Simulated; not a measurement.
Cu2Sb (Cuprostibite):

```
Sb Cu
1.0
     4.00060    0.00000    0.00000
     0.00000    4.00060    0.00000
     0.00000    0.00000    6.10430
Sb Cu
2 4
Direct
  0.00000 0.50000 0.30000
  0.50000 0.00000 0.70000
  0.00000 0.50000 0.73000
  0.50000 0.00000 0.27000
  0.50000 0.50000 0.00000
  0.00000 0.00000 0.00000
```

* Program: an electronic-structure code
* Task: relaxation of cell and atoms
* Functional: PBEsol
* Potentials or basis: built-in PAW
* Cutoff: 420 eV (not typed: the program's choice for these potentials)
* k mesh: 7 × 7 × 5
* Occupations: fermi-dirac, width 0.05 eV
* Spin: no spin polarisation

At the start: volume 16.28 Å³/atom.

Where does the relaxation end?

It ends after 6 steps and the volume is 15.79 Å³/atom (-3.1 %); space group P4/nmm (No. 129, to 0.05 Å).

The path:
```tsv
step	energy change (eV)	largest force (eV/Å)	volume (Å³)
1	0.0000	0.2135	97.70
2	-0.0349	0.1416	94.33
3	-0.0390	0.0816	94.64
4	-0.0403	0.0190	94.73
5	-0.0403	0.0025	94.71
6	-0.0387	0.0023	94.71
```

Final structure:
```
Sb Cu
1.0
     3.95462    0.00000    0.00000
     0.00000    3.95462    0.00000
     0.00000    0.00000    6.05615
Sb Cu
2 4
Cartesian
  0.0000 1.9773 1.8311
  1.9773 0.0000 4.2251
  0.0000 1.9773 4.4574
  1.9773 0.0000 1.5988
  1.9773 1.9773 0.0000
  0.0000 0.0000 0.0000
```

Caveat: the plane-wave basis is chosen anew once the cell has moved, so the energies of steps on either side of that aren't comparable; the PAW data sets come from PBE, with cores solved anew for the run's functional, which leaves a small shift of forces and pressure.

A run of the PBEsol cell relaxation behind this (6 atoms in its input) took 57 s of wall time on one thread of Intel Xeon at 2.3 GHz, with a peak memory of 0.5 GiB. Command: `dft run input.yaml --threads 1 --pin off --max-ram 3584MiB --backend cpu --events-out ev --progress --plain --runs-dir out`. The host was shared, so the time is rough. The program was a development build.
